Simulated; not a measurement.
**NiS (R3m): equation of state**

An exercise on one series of results from a longer session: the logs are not shown, and one member is left open.

Computed with an electronic-structure code (DFT PBE+U (U_eff = 6.2 eV on Ni 3d), scalar-relativistic, plane waves, PAW, unless a step's input says otherwise).

These runs use a low cutoff (300 eV) and a coarse mesh on purpose, to show what cheap settings give: their numbers aren't properties of the material.

**The starting structure**

The structure is trigonal, space group R3m (No. 160). Conventional cell: a = 10.019 Å, b = 10.019 Å, c = 3.246 Å, α = 90.00°, β = 90.00°, γ = 120.00°. Ni (site symmetry m) has 5 S at 2.36 to 2.46 Å and 2 Ni at 2.62 Å as nearest neighbours. Around S (site symmetry m) lie 5 Ni at 2.36 to 2.46 Å.

As a file:

```xyz
12
Lattice="5.0093 -2.8921 2.1641 0.0000 5.7843 2.1641 -5.0093 -2.8921 2.1641" Properties=species:S:1:pos:R:3 pbc="T T T"
Ni   -1.3114    0.7571    0.2946
Ni    0.0000   -1.5143    0.2946
Ni    1.3114    0.7571    0.2946
S     1.6988   -0.9808    1.9920
S     0.0000    1.9616    1.9920
S    -1.6988   -0.9808    1.9920
Ni   -1.3114    0.7571    3.5408
Ni    0.0000   -1.5143    3.5408
Ni    1.3114    0.7571    3.5408
S     1.6988   -0.9808    5.2382
S     0.0000    1.9616    5.2382
S    -1.6988   -0.9808    5.2382
```

An earlier run at PBE+U (U_eff = 6.2 eV on Ni 3d) left this cell at 15.677 Å³/atom and 0.00 GPa (4×4×4 mesh). The large moments point both ways and cancel.

Volume factors to run: 0.980, 1.020, 0.960, 1.040.

Set-up of the first run:

The input, input.yaml:

```yaml
crystal:
  lattice:
    - [4.9757070514, -2.8727258055, 2.1496038538]
    - [0.0, 5.7454516112, 2.1496038535]
    - [-4.9757070514, -2.8727258055, 2.1496038538]
  atoms:
    - { symbol: Ni, position: [-0.1291494313, 0.1326433404, 0.1326433404], spin: 1.3 }
    - { symbol: Ni, position: [0.1326433404, -0.1291494313, 0.1326433404], spin: 1.3 }
    - { symbol: Ni, position: [0.1326433404, 0.1326433404, -0.1291494313], spin: 1.3 }
    - { symbol: S, position: [0.5329065026, 0.1937781358, 0.1937781358] }
    - { symbol: S, position: [0.1937781358, 0.5329065026, 0.1937781358] }
    - { symbol: S, position: [0.1937781358, 0.1937781358, 0.5329065026] }
    - { symbol: Ni, position: [0.3708505195, 0.6326433556, 0.6326433556], spin: -1.3 }
    - { symbol: Ni, position: [0.6326433556, 0.3708505195, 0.6326433556], spin: -1.3 }
    - { symbol: Ni, position: [0.6326433556, 0.6326433556, 0.3708505195], spin: -1.3 }
    - { symbol: S, position: [1.0329064769, 0.6937781342, 0.6937781342] }
    - { symbol: S, position: [0.6937781342, 1.0329064769, 0.6937781342] }
    - { symbol: S, position: [0.6937781342, 0.6937781342, 1.0329064769] }
basis:
  ecutwfc: 300
  ecutrho_ratio: 4
kpoints:
  mp_grid: { grid: [4, 4, 4] }
hamiltonian:
  xc: pbe
  hubbard:
    sites:
      - { species: Ni, l: d, u_eff: 6.2, starting_ns: start.occupation_matrices }
    ns_hold: { iters: 6 }
scf:
  occupations: { method: gaussian, width: 0.05 }
  lower_state_search: "off"
output:
  forces: true
  stress: true
  eigenvalues: true
  populations: true
magnetization:
  spin_polarized: true
relax:
  f_tol: 0.01
  max_steps: 40
  cell: { stress_tol: 0.1, fix: [volume] }
```

start.occupation_matrices holds the open shells' occupation matrices from the neighbouring geometry.

The run is started by

```sh
$ dft run input.yaml --threads 4 --pin off --max-ram 10240MiB --backend cpu --events-out ev --progress --plain --runs-dir out
```

Steps of the session up to this table: Volume × 0.980; At 1.020 of the relaxed volume; Scaling the volume by 0.960; At 1.040 of the relaxed volume.

One table of the session follows, with a row left open; its other results are not shown here.

It belongs to the step «Energy and pressure against volume». 

| volume (Å³/atom) | energy (meV/atom) | pressure (GPa) | moment of atom 1 (μB) |
| --- | --- | --- | --- |
| 15.050 | 5.26 | 3.30 | 1.12 |
| 15.363 | ? | ? | ? |
| 15.677 | 0.00 | 0.00 | 1.18 |
| 15.990 | 2.90 | -1.41 | 1.20 |
| 16.304 | 5.41 | -2.68 | 1.22 |

**Question.** Estimate the row for volume (Å³/atom) = 15.363.

Worked estimate for «energy (meV/atom)». A straight line through the neighbours (15.050, 5.26) and (15.677, 0.00) gives 5.26 + (0.00 − 5.26) × (15.363 − 15.050) / (15.677 − 15.050) = 2.63; a parabola fitted to 3 rows on both sides gives 0.79.

The run gave: energy (meV/atom): 1.29; pressure (GPa): 1.57; moment of atom 1 (μB): 1.15. In «energy (meV/atom)» the line misses by +1.34 and the parabola by -0.50.

Limits of these values: Warnings in the runs' records: filled band counts differ across k points, cutoff below recommended, anti translation declined, saved state not lowest.

Cost: 5 of the runs behind this (inputs of 12 atoms) took 26 to 40 s of wall time each (median 28 s), on 4 threads of Intel Xeon 6975P-C (Granite Rapids). The hosts were shared with other jobs. The program was a development build.
